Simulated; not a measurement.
Input and command of a plane-wave DFT calculation:

```yaml
crystal:
  lattice:
    - [6.3419587042, 0.0, 0.0]
    - [-3.1709793521, -5.4922973475, 0.0]
    - [0.0, 0.0, -7.0844529947]
  atoms:
    - { symbol: Zr, position: [-0.0050027993, 0.4899790945, 0.4915622906] }
    - { symbol: Zr, position: [-0.0050028431, 0.4899722178, 0.0084446996] }
    - { symbol: Zr, position: [0.5050137503, 0.5099906059, 0.4915741947] }
    - { symbol: Zr, position: [0.5050173422, 0.5100093681, 0.0084105619] }
    - { symbol: Zr, position: [1.0039330893, 1.0000026179, 0.5048883237] }
    - { symbol: Zr, position: [1.0039099027, 1.0000018735, -0.0048422377] }
    - { symbol: Zr, position: [0.4960668095, 0.9999981265, 0.5049244664] }
    - { symbol: Zr, position: [0.4960634454, 0.999994257, -0.0048637093] }
    - { symbol: B, position: [0.8320459245, 0.1639580651, 0.2500023063] }
    - { symbol: B, position: [0.8331064497, 0.1662287868, 0.7500003378] }
    - { symbol: B, position: [0.3333156583, 0.1666346286, 0.2500044113] }
    - { symbol: B, position: [0.3749736577, 0.2499635983, 0.7499787669] }
    - { symbol: B, position: [0.8356800387, 0.6680020591, 0.2500038195] }
    - { symbol: B, position: [0.8201197616, 0.6530361445, 0.7499966548] }
    - { symbol: B, position: [0.332374886, 0.6680167433, 0.2500026624] }
    - { symbol: B, position: [0.3329536878, 0.6529891615, 0.7499924212] }
    - { symbol: B, position: [0.1676732379, 0.3320105883, 0.2500029066] }
    - { symbol: B, position: [0.1671096984, 0.3470064794, 0.7499920891] }
    - { symbol: B, position: [0.6643641468, 0.3319815939, 0.2499977073] }
    - { symbol: B, position: [0.6799648116, 0.3469863515, 0.7499923264] }
    - { symbol: B, position: [0.1666843417, 0.8333680313, 0.2500016115] }
    - { symbol: B, position: [0.1249999026, 0.7499788144, 0.7499841196] }
    - { symbol: B, position: [0.6680582645, 0.8360440438, 0.2500003615] }
    - { symbol: B, position: [0.6669604896, 0.8338064548, 0.7499996622] }
    - { symbol: C, position: [0.2499991943, -3.29108e-05, 0.7500604258] }
basis:
  ecutwfc: 420
  xc_grid: 2
kpoints:
  mp_grid: { grid: [4, 4, 3], shift: [0.0, 0.0, 0.0] }
hamiltonian:
  xc: pbe
scf:
  occupations: { method: gaussian, width: 0.1 }
output:
  forces: true
neb:
  images: 5
  f_tol: 0.05
  max_iterations: 70
  order_check: false
  final_atoms:
    - { symbol: Zr, position: [-1.8735e-06, 0.503931317, 0.5049244664] }
    - { symbol: Zr, position: [-5.743e-06, 0.5039308116, -0.0048637093] }
    - { symbol: Zr, position: [0.4899790945, 0.4949818938, 0.4915622906] }
    - { symbol: Zr, position: [0.4899722178, 0.4949750609, 0.0084446996] }
    - { symbol: Zr, position: [1.0000026179, 0.9960695286, 0.5048883237] }
    - { symbol: Zr, position: [1.0000018735, 0.9960919708, -0.0048422377] }
    - { symbol: Zr, position: [0.5099906059, 1.0049768555, 0.4915741947] }
    - { symbol: Zr, position: [0.5100093681, 1.0049920259, 0.0084105619] }
    - { symbol: B, position: [0.8360440438, 0.1679857792, 0.2500003615] }
    - { symbol: B, position: [0.8338064548, 0.1668459652, 0.7499996622] }
    - { symbol: B, position: [0.3320105883, 0.1643373504, 0.2500029066] }
    - { symbol: B, position: [0.3470064794, 0.179896781, 0.7499920891] }
    - { symbol: B, position: [0.8333680313, 0.6666836896, 0.2500016115] }
    - { symbol: B, position: [0.7499788144, 0.6249789118, 0.7499841196] }
    - { symbol: B, position: [0.3319815939, 0.6676174471, 0.2499977073] }
    - { symbol: B, position: [0.3469863515, 0.6670215399, 0.7499923264] }
    - { symbol: B, position: [0.1639580651, 0.3319121406, 0.2500023063] }
    - { symbol: B, position: [0.1662287868, 0.3331223371, 0.7500003378] }
    - { symbol: B, position: [0.6680167433, 0.3356418573, 0.2500026624] }
    - { symbol: B, position: [0.6529891615, 0.3200354737, 0.7499924212] }
    - { symbol: B, position: [0.1666346286, 0.8333189703, 0.2500044113] }
    - { symbol: B, position: [0.2499635983, 0.8749899407, 0.7499787669] }
    - { symbol: B, position: [0.6680020591, 0.8323220204, 0.2500038195] }
    - { symbol: B, position: [0.6530361445, 0.8329163828, 0.7499966548] }
    - { symbol: C, position: [-3.29108e-05, -0.250032105, 0.7500604258] }
```

```bash
dft run input.yaml --threads 4 --pin off --max-ram 8192MiB --backend cpu --events-out ev --progress --plain --runs-dir out
```

Processor: Arm Neoverse V2, 4 threads, on a host shared with other jobs.

Estimate time, memory and problem size.

About 29 min on 4 threads of Arm Neoverse V2 (shared host), peak memory 3 GiB. It solves 99 bands at 26 k points (the mesh reduced by the symmetry that the task leaves, which can be less than the crystal's) with about 4775 plane waves, in 462 SCF iterations.
